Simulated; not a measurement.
# Si3Ru2: the band gap up the ladder of functionals

An exercise on one series of results from a longer session: the logs are not shown, and one member is left open.

Program: an electronic-structure code. PAW datasets, plane waves. No spin polarisation and no zero-point or thermal motion.

## The system as given

The cell was relaxed beforehand with r2SCAN.

Space group P-4c2 (No. 116), tetragonal; a = 5.568 Å, c = 8.862 Å in the conventional setting, 13.74 Å³ an atom. Si has 5 Ru at 2.33–2.59 Å; Si has 4 Ru at 2.30–2.60 Å; Ru has 8 Si at 2.43–2.59 Å; Ru has 6 Si at 2.30–2.59 Å; Ru has 6 Si at 2.33–2.60 Å.

Structure file:

```cif
data_structure
_symmetry_space_group_name_H-M 'P 1'
_symmetry_Int_Tables_number 1
_cell_length_a 5.5681
_cell_length_b 5.5681
_cell_length_c 8.8623
_cell_angle_alpha 90.000
_cell_angle_beta 90.000
_cell_angle_gamma 90.000
_cell_volume 274.76
loop_
_atom_site_label
_atom_site_type_symbol
_atom_site_fract_x
_atom_site_fract_y
_atom_site_fract_z
_atom_site_occupancy
Si1 Si 0.82854 0.82854 0.75000 1
Si2 Si 0.82854 0.17146 0.25000 1
Si3 Si 0.17146 0.82854 0.25000 1
Si4 Si 0.17146 0.17146 0.75000 1
Si5 Si 0.20370 0.64436 0.59304 1
Si6 Si 0.79630 0.35564 0.59304 1
Si7 Si 0.64436 0.79630 0.40696 1
Si8 Si 0.35564 0.20370 0.40696 1
Si9 Si 0.20370 0.35564 0.09304 1
Si10 Si 0.35564 0.79630 0.90696 1
Si11 Si 0.64436 0.20370 0.90696 1
Si12 Si 0.79630 0.64436 0.09304 1
Ru1 Ru 0.00000 0.00000 0.50000 1
Ru2 Ru 0.00000 0.00000 0.00000 1
Ru3 Ru 0.50000 0.50000 0.75000 1
Ru4 Ru 0.50000 0.50000 0.25000 1
Ru5 Ru 0.00000 0.50000 0.87252 1
Ru6 Ru 0.50000 0.00000 0.12748 1
Ru7 Ru 0.50000 0.00000 0.62748 1
Ru8 Ru 0.00000 0.50000 0.37252 1
```

Set-up of the first run:

input.yaml

```yaml
crystal:
  lattice:
    - [5.5680654744, 0.0, 0.0]
    - [0.0, 5.5680654744, 0.0]
    - [0.0, 0.0, 8.8623490778]
  atoms:
    - { symbol: Si, position: [0.8285373621, 0.8285373621, 0.75] }
    - { symbol: Si, position: [0.8285373621, 0.1714626379, 0.25] }
    - { symbol: Si, position: [0.1714626379, 0.8285373621, 0.25] }
    - { symbol: Si, position: [0.1714626379, 0.1714626379, 0.75] }
    - { symbol: Si, position: [0.2037026189, 0.6443618094, 0.5930417645] }
    - { symbol: Si, position: [0.7962973811, 0.3556381906, 0.5930417645] }
    - { symbol: Si, position: [0.6443618094, 0.7962973811, 0.4069582355] }
    - { symbol: Si, position: [0.3556381906, 0.2037026189, 0.4069582355] }
    - { symbol: Si, position: [0.2037026189, 0.3556381906, 0.0930417645] }
    - { symbol: Si, position: [0.3556381906, 0.7962973811, 0.9069582355] }
    - { symbol: Si, position: [0.6443618094, 0.2037026189, 0.9069582355] }
    - { symbol: Si, position: [0.7962973811, 0.6443618094, 0.0930417645] }
    - { symbol: Ru, position: [0.0, 0.0, 0.5] }
    - { symbol: Ru, position: [0.0, 0.0, 0.0] }
    - { symbol: Ru, position: [0.5, 0.5, 0.75] }
    - { symbol: Ru, position: [0.5, 0.5, 0.25] }
    - { symbol: Ru, position: [0.0, 0.5, 0.8725195831] }
    - { symbol: Ru, position: [0.5, 0.0, 0.1274804169] }
    - { symbol: Ru, position: [0.5, 0.0, 0.6274804169] }
    - { symbol: Ru, position: [0.0, 0.5, 0.3725195831] }
kpoints:
  mp_grid: { grid: [6, 6, 4] }
  band_path:
    path:
      - [[0.0, 0.0, 0.0], [1.698745998551e-51, 0.5, 2.358418792994e-34], [0.5, 0.5, -3.53518551072e-19], [0.0, 0.0, 0.0], [7.892768436641e-36, -3.597300866399e-51, 0.5], [7.892768436641e-36, 0.5, 0.5], [0.5, 0.5, 0.5], [7.892768436641e-36, -3.597300866399e-51, 0.5]]
      - [[1.698745998551e-51, 0.5, 2.358418792994e-34], [7.892768436641e-36, 0.5, 0.5]]
      - [[0.5, 0.5, -3.53518551072e-19], [0.5, 0.5, 0.5]]
    npoints: 10
hamiltonian:
  xc: pbe
scf:
  occupations: { method: fermi_dirac, width: 0.02 }
  n_extra_bands: 9
output:
  forces: true
  stress: true
  eigenvalues: true
```

Among the steps run: PBE bands along the symmetry lines; r2SCAN; HSE06; PBE+SOC; Single point with PBE0.

One of the session's tables, all rows but one given; the rest of the session is left out.

| level | gap (eV) |
| --- | --- |
| PBE | 0.43 |
| r2SCAN | 0.52 |
| HSE06 | 0.87 |
| PBE+SOC | 0.43 |
| PBE0 | ? |

**Question.** Estimate the row for PBE0.

As computed: gap (eV): 1.52. In the column «gap (eV)» it is the highest.

Meshes: PBE 6×6×4, r2SCAN 6×6×4, HSE06 4×4×2, PBE+SOC 6×6×4, PBE0 4×4×2

In words: PBE+SOC gives the least gap, 0.43 eV, and PBE0 the largest, 1.52 eV. Against HSE06, PBE is short by 0.44 eV, at 50 % of it, and r2SCAN 60 %. PBE0 lies 0.65 eV above HSE06, which differs from it by screening the long-range exchange.

To keep in mind: Warnings in the runs' records: stress scf threshold loose, stress exchange threshold loose.

Run times: 5 timed runs behind this (inputs of 20 atoms) needed 6.5 s to 2.2 min of wall time each (median 11 s), on one NVIDIA H100 GPU, with 2 threads of AMD EPYC 7R13 (Zen 3). Of these: r2SCAN single point, 11 s; PBE band structure, 11 s; PBE0 single point, 1.8 min; HSE06 single point, 2.2 min. This isn't a like-for-like benchmark. The hosts were shared with other jobs. The program was a development build.
